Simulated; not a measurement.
## Calculated gradients around a point defect for SnO2 with Ta replacing Sn

Defect: Ta replacing Sn, cell charge +1, 36 atoms; a supercell of SnO2 (rutile type, P4_2/mnm) built from a Materials Project structure (computed, not necessarily an observed phase), with the ions relaxed around the defect (PBE).

Space group Pmmm (No. 47); a = 6.7385, b = 6.7385, c = 9.6225 Å.

| site | Wyckoff | site symmetry | x | y | z |
| --- | --- | --- | --- | --- | --- |
| Ta | 1b | mmm | 0.5000 | 0.0000 | 0.0000 |
| Sn2 | 2s | mm2 | 0.5000 | 0.0000 | 0.3345 |
| Sn4 | 1e | mmm | 0.0000 | 0.5000 | 0.0000 |
| Sn5 | 2r | mm2 | 0.0000 | 0.5000 | 0.3331 |
| Sn7 | 2q | mm2 | 0.0000 | 0.0000 | 0.8339 |
| Sn9 | 1c | mmm | 0.0000 | 0.0000 | 0.5000 |
| Sn10 | 2t | mm2 | 0.5000 | 0.5000 | 0.8330 |
| Sn12 | 1h | mmm | 0.5000 | 0.5000 | 0.5000 |
| O13 | 2o | m2m | 0.5000 | 0.2991 | 0.0000 |
| O14 | 4v | m.. | 0.5000 | 0.3041 | 0.3320 |
| O16 | 2m | m2m | 0.0000 | 0.8060 | 0.0000 |
| O17 | 4u | m.. | 0.0000 | 0.8066 | 0.3318 |
| O25 | 4w | .m. | 0.3103 | 0.0000 | 0.8412 |
| O27 | 2j | 2mm | 0.3054 | 0.0000 | 0.5000 |
| O28 | 4x | .m. | 0.8045 | 0.5000 | 0.8342 |
| O30 | 2l | 2mm | 0.8053 | 0.5000 | 0.5000 |

One atom of each set is listed.

Method: Kohn–Sham DFT, PBE, plane waves and PAW, scalar-relativistic, 420 eV cutoff, Γ-centred 3×3×2 k-points, Fermi–Dirac smearing 0.01 eV, cell charge +1.

V_zz is the principal component of the electric field gradient with the largest magnitude, η = (V_xx − V_yy)/V_zz and C_Q = eQV_zz/h.

Moments used: Q(181Ta) = 3170 mb; Q(17O) = -25.58 mb. A dash for C_Q marks nuclei without such a moment.

The last gradient column comes from a run on the pure host: its own cell of 6 atoms at the same lattice, PBE, 7×7×10 k-points, ions relaxed with PBE. Small differences can come from the two k-meshes. Its pressure is 7 GPa.

(1) List the sites by distance from the defect with their parameters.

## Answers

(1) The run is not spin-polarised.

```tsv
site	atoms alike	distance (Å)	V_zz (10²¹ V/m²)	η	C_Q (MHz)	V_zz (η) in the pure host
Ta	1	0.00	-19.00	0.83	-1456	Sn 5.50 (0.71)
O25	4	1.99	-6.47	0.69	4.00	-10.81 (0.13)
O13	2	2.02	-7.57	0.20	4.68	-10.81 (0.13)
Sn2	2	3.22	6.90	0.45	–	5.50 (0.71)
O16	2	3.61	-10.99	0.11	6.80	-10.81 (0.13)
Sn7	2	3.73	-7.70	0.28	–	5.50 (0.71)
Sn9	1	5.87	6.31	0.51	–	5.50 (0.71)
O30	2	6.22	-11.08	0.19	6.85	-10.81 (0.13)
```

The nearest sites are listed, then the nearest (where missing) and the farthest of each element: 8 of 16 sites, with |V_zz| up to 11.25 on the others.

Against the pure host, among the host's own atoms, the gradient tensor moves most on Sn7 at 3.73 Å, by 5.71 along its most changed direction (V_zz from 5.50 to -7.70, now along another axis); on O30, the farthest listed (6.22 Å), it moves by 0.46. On Sn7 the largest value lies along another axis than in the host, so the two V_zz can't be compared directly.

The impurity has 6 O at 1.99–2.02 Å.

The defect repeats with the cell of 36 atoms, so it feels its images. O16, Sn7, Sn9 and O30 lie about as near to a second image as to the first, so V_zz and η there (zeros too) aren't those beside a lone defect. The relaxation keeps the site symmetry mmm of the start, so the impurity can't leave its site; a start off the site could end lower. A uniform background compensates the cell's charge. Without spin–orbit coupling the gradients at and beside Ta can be off by some per cent, at some sites by more. With these PAW files V_zz is typically within 2 to 3 % of all-electron values, but misses above 10 % occur on Ta. The cell keeps the host's lattice, and with the defect in it the PBE pressure is 6 GPa (in a charged cell this depends on the convention for the mean potential).

Time and hardware: of two timed runs behind this (inputs of 6 to 36 atoms), the shorter took 30 s of wall time and the longer 3.6 min, on one thread of Arm Neoverse N1 or Arm Neoverse V1. Launch command: `dft run input.yaml --threads 1 --pin off --max-ram 3072MiB --backend cpu --events-out ev --progress --plain --runs-dir out`. The machines were shared, so the times are rough. The program was a development build.
